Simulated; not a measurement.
Substitutions in Ag

Computed with DFT PBE, scalar-relativistic, plane waves, PAW. Settings: 420 eV cutoff, 18×18×18 k-mesh, Gaussian smearing of 0.10 eV, no spin polarisation.

The relaxed crystal:

```
CELL_PARAMETERS angstrom
1.46778 0.84743 7.18332
-1.46778 0.84743 7.18332
0.00000 -1.69485 7.18332
ATOMIC_POSITIONS crystal
Ag 0.00000 0.00000 0.00000
Ag 0.77771 0.77771 0.77771
Ag 0.22229 0.22229 0.22229
```

Each substitution replaces an element on all its sites; cell and atoms are then relaxed within the symmetry of the start. The crystals needn't be the stable forms of their compositions. Mesh and smearing follow each crystal's size and gap, and all runs are without spin polarisation.

Energies of formation count from the elements' standard states in the same functional (gases as molecules, bromine and mercury as crystals, carbon as graphite, phosphorus as black phosphorus), at zero temperature and without zero-point motion.

Spin-orbit coupling is left out, which matters for the bands and energies of heavy elements.

Problem. Rank these by volume per atom, smallest first.
A. Cu (Ag→Cu)
B. Ag (the start)
C. Pd (Ag→Pd)
D. K (Ag→K)
E. Tl (Ag→Tl)
F. Au (Ag→Au)
G. Cd (Ag→Cd)

Solution. A (11.96 Å³), C (15.37 Å³), B (17.87 Å³), F (17.99 Å³), G (22.97 Å³), E (31.49 Å³), D (73.38 Å³).

Problem. Rank them by formation energy in this structure, most negative first. Some lie within 10 meV/atom of each other, which is a tie at this accuracy.
A. Tl (Ag→Tl)
B. Ag (the start)
C. K (Ag→K)
D. Pd (Ag→Pd)
E. Cu (Ag→Cu)
F. Cd (Ag→Cd)
G. Au (Ag→Au)

Solution. C (-0.001 eV/atom), B (0.000 eV/atom), F (0.000 eV/atom), G (0.005 eV/atom), E (0.006 eV/atom), A (0.011 eV/atom), D (0.022 eV/atom).

Timing: 14 of the runs behind this took 4.4 s to 5.5 min of wall time each (median 41 s), on one thread of Arm Neoverse V1 or Intel Xeon Platinum 8488C (Sapphire Rapids), where recorded. Launch command of the longest: `dft run input.yaml --threads 1 --pin off --max-ram 2560MiB --backend cpu --events-out ev --progress --plain --runs-dir out`. Some hosts were shared, and the program was a development build.
